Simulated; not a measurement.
Perturbing CeSiO4

Base: an entry of the Crystallography Open Database (COD), its atoms then relaxed with PBE in this cell.

```
Ce Si O
1.0
    -3.47820    3.47820    3.09765
     3.47820   -3.47820    3.09765
     3.47820    3.47820   -3.09765
Ce Si O
2 2 8
Direct
  0.75000 0.25000 0.50000
  0.00000 0.00000 0.00000
  0.25000 0.75000 0.50000
  0.50000 0.50000 0.00000
  0.15062 0.33117 0.81945
  0.08117 0.76173 0.68055
  0.51173 0.33117 0.18055
  0.08117 0.40062 0.31945
  0.59938 0.91883 0.68055
  0.66883 0.84938 0.18055
  0.23827 0.91883 0.31945
  0.66883 0.48827 0.81945
```

Atoms are numbered from 1 in the order listed; like atoms form one site, named after its first atom.

Level of theory: DFT, PBE, plane waves and PAW, scalar-relativistic, 420 eV cutoff, Γ-centred 5×5×5 k-points, Fermi–Dirac smearing 0.02 eV.

Question: Variant: equal xy, yz and zx engineering shear strains of -3 %, ions at fixed fractional positions. What happens to the gradients (10²¹ V/m²)?

Answer: 

```csv
site,atoms,V_zz base,η base,V_zz variant,η variant
Ce,"1, 2",-0.054,0.00,3.59,0.38
Si,"3, 4",-1.81,0.00,-2.06,0.39
O5,"5, 8, 9, 10",4.19,0.54,3.75,0.62
O6,"6, 7, 11, 12",4.19,0.54,4.65,0.48
```

The largest change of V_zz along a kept axis is on O6, from 4.19 to 4.65. The whole tensor moves most on Ce, by 3.58 along its most changed direction. Small gradients that grow severalfold: Ce (-0.054 to 3.59). In per cent, |V_zz| changes by +14 on Si, -10 to +11 on O (all sites that start above 0.5). Where |V_zz| stays above 0.1 and the axes keep their order, η moves most on Si, from 0.00 to 0.39. On Ce the largest principal value lies along another axis in the second run, so the two V_zz can't be compared directly. The number of symmetry-distinct sites goes from 3 to 4.

Without spin–orbit coupling the gradients at and beside Ce can be off by some per cent, at some sites by more.
For the base: At this cell the PBE pressure is 7 GPa, so with PBE the cell would grow if it were relaxed.
For the variant: At this changed cell the PBE pressure is 7 GPa. The atoms aren't relaxed in the changed cell (largest force 1.1 eV/Å).

Of two timed runs behind this (inputs of 12 atoms), the shorter took 37 s of wall time and the longer 38 s, on one thread of Arm Neoverse V2. Launch command: `dft run input.yaml --threads 1 --pin off --max-ram 2560MiB --backend cpu --events-out ev --progress --plain --runs-dir out`. The hosts were shared with other jobs. The program was a development build.
